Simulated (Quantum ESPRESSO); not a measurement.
The system is Mo2C.

```
CELL_PARAMETERS angstrom
3.05605 0.00000 0.00000
-1.52802 2.64662 0.00000
0.00000 0.00000 4.63896
ATOMIC_POSITIONS crystal
Mo 0.66667 0.33333 0.75023
Mo 0.33333 0.66667 0.24977
C 0.00000 0.00000 0.50000
```

The cell comes from a database or a generator and needn't be the stable form of this composition.

Base run:

```yaml
Program: Quantum ESPRESSO 7.5
Functional: PBEsol
Potentials_or_basis: GBRV 1.5 PBEsol
Cutoff: 612 eV
Density_cutoff: 4898 eV
k_mesh: 10 × 10 × 6
Occupations: fermi-dirac, width 0.05 eV
Spin: no spin polarisation
Hubbard_terms: Mo d U = 2 eV
```

Its results: band gap on the k mesh none (metal or under the smearing width); pressure -6.4 GPa; largest force 0.115 eV/Å.

Problem. The run is repeated on the same cell with these changes: hubbard terms from Mo d U = 2 eV to Mo d U = 6 eV. What comes out?

Solution. Band gap on the k mesh none (metal or under the smearing width); pressure -5.3 GPa; largest force 0.084 eV/Å.

Caveats: U without spin polarisation on a metal has little footing; the U is typed as a test and isn't derived for this compound.

Run times: of two timed runs behind this (PBEsol+U single point; inputs of 3 atoms), the shorter took 55 s of wall time and the longer 58 s, on 2 MPI ranks of Intel Xeon at 2.5 GHz (Skylake/Cascade Lake). Launch command: `OMP_NUM_THREADS=1 mpirun -n 2 pw.x -nk 2 -in pw.in > pw.out`. The hosts were shared with other jobs, which can slow a run.
